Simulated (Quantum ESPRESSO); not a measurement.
# LiTaO3 (R3c) in Quantum ESPRESSO: notebook, part 2 of 2

Quantum ESPRESSO 7.5. Earlier steps stand in the parts before.

## Step 9: Equation of state, LDA

Potentials or basis: GBRV 1.5 LDA.

This step only gathers the single runs of the series.

Results:

```
Equilibrium volume                        : 10.35 Å³/atom
Bulk modulus at fixed shape and positions : 247 GPa
Pressure derivative of the bulk modulus   : 4.4
```

Energy against volume, from the lowest point:
| volume (Å³/atom) | energy (meV/atom) |
| --- | --- |
| 9.935 | 14.03 |
| 10.146 | 3.30 |
| 10.358 | 0.00 |
| 10.569 | 3.37 |
| 10.781 | 12.69 |
| 10.992 | 27.36 |
| 11.203 | 46.83 |

Caveat: the cell was scaled at fixed shape and fractional positions, which overstates the stiffness of a crystal with free parameters, most of all of layers and chains. Spin-orbit coupling is left out, which matters for the levels of Ta.

## Step 10: Band structure, r2SCAN

pw.in reads:

```
&CONTROL
  calculation = 'scf'
  prefix = 'pwscf'
  outdir = './tmp'
  pseudo_dir = './pseudo'
  tprnfor = .true.
  tstress = .true.
  disk_io = 'low'
/
&SYSTEM
  ibrav = 0
  celldm(1) = 8
  nat = 10
  ntyp = 3
  ecutwfc = 88
  nbnd = 62
  input_dft = 'r2scan'
  occupations = 'smearing'
  smearing = 'fd'
  degauss = 0.00367493
  nosym = .true.
/
&ELECTRONS
  conv_thr = 1d-08
  electron_maxstep = 120
  mixing_beta = 0.5
/
ATOMIC_SPECIES
Ta   180.9479 Ta_ONCV_PBE-1.2.upf
O     15.9990 O_ONCV_PBE-1.2.upf
Li     6.9400 Li_ONCV_PBE-1.2.upf
CELL_PARAMETERS alat
  0.6087280278951   0.3514492907681   1.0852539656470
 -0.6087280278951   0.3514492907681   1.0852539656470
  0.0000000000000  -0.7028985815362   1.0852539656470
ATOMIC_POSITIONS crystal
Ta     0.4991000000    0.4991000000    0.4991000000
Ta     0.9991000000    0.9991000000    0.9991000000
O      0.1363000000    0.7735700000    0.3807300000
O      0.7735700000    0.3807300000    0.1363000000
O      0.3807300000    0.1363000000    0.7735700000
O      0.8807300000    0.2735700000    0.6363000000
O      0.6363000000    0.8807300000    0.2735700000
O      0.2735700000    0.6363000000    0.8807300000
Li     0.2192000000    0.2192000000    0.2192000000
Li     0.7192000000    0.7192000000    0.7192000000
K_POINTS automatic
3 3 3 0 0 0
```

bands.in reads:

```
&CONTROL
  calculation = 'bands'
  prefix = 'pwscf'
  outdir = './tmp'
  pseudo_dir = './pseudo'
  disk_io = 'low'
  verbosity = 'high'
/
&SYSTEM
  ibrav = 0
  celldm(1) = 8
  nat = 10
  ntyp = 3
  ecutwfc = 88
  nbnd = 62
  input_dft = 'r2scan'
  occupations = 'smearing'
  smearing = 'fd'
  degauss = 0.00367493
  nosym = .true.
/
&ELECTRONS
  conv_thr = 1d-08
  electron_maxstep = 120
  mixing_beta = 0.5
  diago_full_acc = .true.
  startingwfc = 'random'
/
ATOMIC_SPECIES
Ta   180.9479 Ta_ONCV_PBE-1.2.upf
O     15.9990 O_ONCV_PBE-1.2.upf
Li     6.9400 Li_ONCV_PBE-1.2.upf
CELL_PARAMETERS alat
  0.6087280278951   0.3514492907681   1.0852539656470
 -0.6087280278951   0.3514492907681   1.0852539656470
  0.0000000000000  -0.7028985815362   1.0852539656470
ATOMIC_POSITIONS crystal
Ta     0.4991000000    0.4991000000    0.4991000000
Ta     0.9991000000    0.9991000000    0.9991000000
O      0.1363000000    0.7735700000    0.3807300000
O      0.7735700000    0.3807300000    0.1363000000
O      0.3807300000    0.1363000000    0.7735700000
O      0.8807300000    0.2735700000    0.6363000000
O      0.6363000000    0.8807300000    0.2735700000
O      0.2735700000    0.6363000000    0.8807300000
Li     0.2192000000    0.2192000000    0.2192000000
Li     0.7192000000    0.7192000000    0.7192000000
K_POINTS crystal
60
 0.0000000000  0.0000000000  0.0000000000 1
 0.0625000000  0.0000000000  0.0000000000 1
 0.1250000000  0.0000000000  0.0000000000 1
 0.1875000000  0.0000000000  0.0000000000 1
 0.2500000000  0.0000000000  0.0000000000 1
 0.3125000000  0.0000000000  0.0000000000 1
 0.3750000000  0.0000000000  0.0000000000 1
 0.4375000000  0.0000000000  0.0000000000 1
 0.5000000000  0.0000000000  0.0000000000 1
 0.5000000000  0.0394303035 -0.0394303035 1
 0.5000000000  0.0788606070 -0.0788606070 1
 0.5000000000  0.1182909105 -0.1182909105 1
 0.5000000000  0.1577212140 -0.1577212140 1
 0.5000000000  0.1971515175 -0.1971515175 1
 0.5000000000  0.2365818210 -0.2365818210 1
 0.7634181790  0.5000000000  0.2365818210 1
 0.7257870106  0.5000000000  0.2742129894 1
 0.6881558422  0.5000000000  0.3118441578 1
 0.6505246737  0.5000000000  0.3494753263 1
 0.6128935053  0.5000000000  0.3871064947 1
 0.5752623369  0.5000000000  0.4247376631 1
 0.5376311684  0.5000000000  0.4623688316 1
 0.5000000000  0.5000000000  0.5000000000 1
 0.4285714286  0.4285714286  0.4285714286 1
 0.3571428571  0.3571428571  0.3571428571 1
 0.2857142857  0.2857142857  0.2857142857 1
 0.2142857143  0.2142857143  0.2142857143 1
 0.1428571429  0.1428571429  0.1428571429 1
 0.0714285714  0.0714285714  0.0714285714 1
 0.0000000000  0.0000000000  0.0000000000 1
 0.0368290910  0.0000000000 -0.0368290910 1
 0.0736581821  0.0000000000 -0.0736581821 1
 0.1104872731  0.0000000000 -0.1104872731 1
 0.1473163642  0.0000000000 -0.1473163642 1
 0.1841454552  0.0000000000 -0.1841454552 1
 0.2209745463  0.0000000000 -0.2209745463 1
 0.2578036373  0.0000000000 -0.2578036373 1
 0.2946327284  0.0000000000 -0.2946327284 1
 0.3314618194  0.0000000000 -0.3314618194 1
 0.3682909105  0.0000000000 -0.3682909105 1
 0.6317090895  0.3682909105  0.0000000000 1
 0.5878060597  0.4121939403  0.0000000000 1
 0.5439030298  0.4560969702  0.0000000000 1
 0.5000000000  0.5000000000  0.0000000000 1
 0.5439030298  0.5439030298  0.0788606070 1
 0.5878060597  0.5878060597  0.1577212140 1
 0.6317090895  0.6317090895  0.2365818210 1
 0.6128935053  0.6128935053  0.2742129894 1
 0.5940779211  0.5940779211  0.3118441578 1
 0.5752623369  0.5752623369  0.3494753263 1
 0.5564467526  0.5564467526  0.3871064947 1
 0.5376311684  0.5376311684  0.4247376631 1
 0.5188155842  0.5188155842  0.4623688316 1
 0.5000000000  0.5000000000  0.5000000000 1
 0.5000000000  0.0000000000  0.0000000000 1
 0.5526836358  0.0736581821  0.0736581821 1
 0.6053672716  0.1473163642  0.1473163642 1
 0.6580509074  0.2209745463  0.2209745463 1
 0.7107345432  0.2946327284  0.2946327284 1
 0.7634181790  0.3682909105  0.3682909105 1
```

Potentials or basis: SG15 PBE 1.2.

Command:

```sh
> OMP_NUM_THREADS=1 mpirun -n 2 pw.x -nk 2 -in pw.in > pw.out
> OMP_NUM_THREADS=1 mpirun -n 2 pw.x -nk 2 -in bands.in > bands.out
```

pw.out:

```text
This program is part of the open-source Quantum ESPRESSO suite
     for quantum simulation of materials; please cite
         "P. Giannozzi et al., J. Phys.:Condens. Matter 21 395502 (2009);
         "P. Giannozzi et al., J. Phys.:Condens. Matter 29 465901 (2017);
         "P. Giannozzi et al., J. Chem. Phys. 152 154105 (2020);
     in publications or presentations arising from this work. More details at

     IMPORTANT: XC functional enforced from input :
     Exchange-correlation= R2SCAN
                           (   0   0   0   0   0 497 498)
     Any further DFT definition will be discarded
     Please, verify this is what you really want

     K-points division:     npool     =       2
     Subspace diagonalization in iterative solution of the eigenvalue problem:
     a serial algorithm will be used

     G-vector sticks info
     --------------------
     sticks:   dense  smooth     PW     G-vecs:    dense   smooth      PW
     Sum        2483    2483    695                79539    79539   11667

     Using Slab Decomposition

     bravais-lattice index     =            0
     lattice parameter (alat)  =       8.0000  a.u.
     unit-cell volume          =     713.2447 (a.u.)^3
     number of atoms/cell      =           10
     number of atomic types    =            3
[... 356 lines left out ...]
     6.6457   7.1541   7.5316   7.5503   8.1875   8.3420   8.7669   8.9714
     9.3722   9.4296   9.6765  10.0114  10.2025  10.3309  10.4966  10.7447
    15.6257  15.7343  16.2116  16.5137  16.9339  16.9682  19.8897  20.3639
    20.8252  21.5313  21.7938  22.3840  23.4326  23.8784

          k = 0.5476 0.3162-0.1024 (  9940 PWs)   bands (ev):

   -57.7044 -57.7043 -32.6317 -32.6316 -24.1419 -24.1144 -24.0977 -24.0460
   -24.0184 -23.9943  -7.2748  -7.2712  -7.1649  -7.1455  -7.0742  -7.0650
    -6.9872  -6.9872  -6.9213  -6.9205  -6.9198  -6.9154  -6.9094  -6.9072
    -6.7146  -6.5356  -6.2777  -5.8937  -5.8218  -5.5917   6.0090   6.5381
     6.6457   7.1541   7.5316   7.5503   8.1875   8.3420   8.7669   8.9714
     9.3722   9.4296   9.6765  10.0114  10.2025  10.3309  10.4966  10.7447
    15.6257  15.7343  16.2116  16.5137  16.9339  16.9682  19.8897  20.3639
    20.8252  21.5313  21.7938  22.3840  23.4326  23.8784

     the Fermi energy is    12.4973 ev

!    total energy              =   -1212.30021048 Ry
     estimated scf accuracy    <          2.9E-09 Ry
     smearing contrib. (-TS)   =      -0.00000000 Ry
     internal energy E=F+TS    =   -1212.30021048 Ry

     The total energy is F=E-TS. E is the sum of the following terms:
     one-electron contribution =    -638.64076674 Ry
     hartree contribution      =     384.95759425 Ry
     xc contribution           =    -128.05937855 Ry
     ewald contribution        =    -830.55765944 Ry

     convergence has been achieved in  15 iterations

     Forces acting on atoms (cartesian axes, Ry/au):

     atom    1 type  1   force =     0.00000030   -0.00000032   -0.00528987
     atom    2 type  1   force =    -0.00000179    0.00000117   -0.00528304
     atom    3 type  2   force =     0.00869272    0.00171307    0.00283617
     atom    4 type  2   force =    -0.00286278   -0.00838480    0.00283715
     atom    5 type  2   force =    -0.00582923    0.00667198    0.00283709
     atom    6 type  2   force =     0.00286150   -0.00838446    0.00283589
     atom    7 type  2   force =     0.00583075    0.00667016    0.00283588
     atom    8 type  2   force =    -0.00869196    0.00171347    0.00283614
     atom    9 type  3   force =     0.00000021   -0.00000021   -0.00322248
     atom   10 type  3   force =     0.00000028   -0.00000007   -0.00322293

     Total force =     0.024411     Total SCF correction =     0.000143

     Computing stress (Cartesian axis) and pressure

          total   stress  (Ry/bohr**3)                   (kbar)     P=      -44.74
  -0.00031153   0.00000000  -0.00000000          -45.83        0.00       -0.00
   0.00000000  -0.00031153   0.00000000            0.00      -45.83        0.00
  -0.00000000   0.00000000  -0.00028940           -0.00        0.00      -42.57

=------------------------------------------------------------------------------=
   JOB DONE.
=------------------------------------------------------------------------------=
```

bands.out:

```text
This program is part of the open-source Quantum ESPRESSO suite
     for quantum simulation of materials; please cite
         "P. Giannozzi et al., J. Phys.:Condens. Matter 21 395502 (2009);
         "P. Giannozzi et al., J. Phys.:Condens. Matter 29 465901 (2017);
         "P. Giannozzi et al., J. Chem. Phys. 152 154105 (2020);
[... 993 lines left out ...]
     9.4335   9.6028   9.7781   9.9288  10.1273  10.1349  10.4269  10.7651
    15.3623  15.6707  16.2424  16.4360  16.9354  17.1495  19.8822  20.2749
    20.5125  21.7314  22.1200  22.6468  23.0765  23.8100

=------------------------------------------------------------------------------=
   JOB DONE.
=------------------------------------------------------------------------------=
```

Hardware: 2 MPI ranks of Intel Xeon Platinum 8488C (Sapphire Rapids), shared host.

Results:

```
Free energy             : -16494.1846 eV
Pressure                : -4.5 GPa
Largest force           : 0.239 eV/Å
Band gap on the k mesh  : 3.98 eV, direct
Band gap along the path : 3.96 eV, indirect (least direct gap 3.98 eV)
```

Forces on the atoms (eV/Å):
```
Ta   0.000  0.000 -0.136
Ta   0.000  0.000 -0.136
O    0.223  0.044  0.073
O   -0.074 -0.216  0.073
O   -0.150  0.172  0.073
O    0.074 -0.216  0.073
O    0.150  0.171  0.073
O   -0.223  0.044  0.073
Li   0.000  0.000 -0.083
Li   0.000  0.000 -0.083
```

Levels at the corners of the path, in eV from the valence-band top:
```
point  band 46  band 47  band 48  band 49  band 50  band 51
    Γ    -0.36    -0.02    -0.02     3.96     3.96     4.32
    L    -0.36    -0.25    -0.25     4.74     4.74     5.44
   B1    -0.70    -0.32    -0.32     4.53     4.53     5.37
    B    -0.70    -0.32    -0.32     4.53     4.53     5.37
    Z    -0.31    -0.31    -0.31     5.34     5.34     5.60
    Γ    -0.36    -0.02    -0.02     3.96     3.96     4.32
    X    -0.54    -0.43    -0.16     4.15     4.72     5.34
    Q    -0.54    -0.43    -0.16     4.15     4.72     5.34
    F    -0.59    -0.44    -0.26     4.02     4.71     5.26
   P1    -0.80    -0.51    -0.17     4.42     4.73     5.30
    Z    -0.31    -0.31    -0.31     5.34     5.34     5.60
    L    -0.36    -0.25    -0.25     4.74     4.74     5.44
    P    -0.80    -0.51    -0.17     4.42     4.73     5.30
```

Caveat: the k mesh is coarse (spacing up to 0.49 Å⁻¹), so the values aren't converged; the potentials were made for another functional, which shifts forces and pressure; some levels on the path didn't converge; spin-orbit coupling is left out, which moves the levels of the heavy elements.
